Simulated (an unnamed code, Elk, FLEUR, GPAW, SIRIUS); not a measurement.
**Fitting the PBEsol energy curve of HfN**

Symmetry: Fm-3m, No. 225, cubic system. Conventional cell: a = 4.512 Å, b = 4.512 Å, c = 4.512 Å, α = 90.00°, β = 90.00°, γ = 90.00°. Hf (site symmetry m-3m) has 6 N at 2.26 Å as nearest neighbours. Around N (site symmetry m-3m) lie 6 Hf at 2.26 Å.

The cell was scaled at fixed shape and fractions and run with SIRIUS, PseudoDojo 0.4.1 PBEsol standard (scalar relativistic), cutoff 1152 eV; PBEsol, k mesh 10 × 10 × 10 on the cell of 2 atoms, fermi-dirac occupations of 0.05 eV, no spin polarisation, no spin-orbit coupling. Energies are those that the program minimises, any entropy of the smearing included. For a metal such a mesh isn't converged to the digits shown.

| V (Å³/atom) | energy over the lowest row (meV/atom) |
| --- | --- |
| 10.7931 | 27.64 |
| 11.0227 | 8.98 |
| 11.2524 | 0.10 |
| 11.4820 | 0.00 |
| 11.7116 | ? |
| 11.9413 | 22.66 |
| 12.1709 | 43.90 |

Problem. Fit the third-order Birch-Murnaghan form, give V0, B0 and B′, and predict the energy left open.

Solution. With y = (V0/V)^(2/3), E = E0 + (9 V0 B0/16) [(y - 1)³ B′ + (y - 1)² (6 - 4y)]. Least squares through the rows shown give V0 = 11.3689 Å³/atom, E0 = -0.99 meV, B0 = 286.9 GPa (1 eV/Å³ = 160.218 GPa) and B′ = 4.31, with a largest miss of 0.00 meV. At V = 11.7116 the form with these constants gives 7.79 meV; the run gave 7.79 meV an atom. Other set-ups at this level, from all their volumes (Å³/atom, GPa): Elk, all-electron APW+lo, large basis: V0 11.403, B0 283.4; FLEUR, all-electron, FLAPW: V0 11.405, B0 283.8; GPAW, PAW data sets generated for this functional: V0 11.440, B0 290; the unnamed code, all-electron LAPW, scalar-relativistic: V0 11.405, B0 283.8. Measured volume: 11.58 Å³/atom (a printed reference work), so the fit lies -1.8 % from it. The runs are for a static lattice.

Wall times with 2 atoms in the input, where recorded: PBEsol equation of state in the unnamed code, 91 s on one thread. The times give a sense of scale. The hosts were shared, so the times are rough. The unnamed code was a development build.
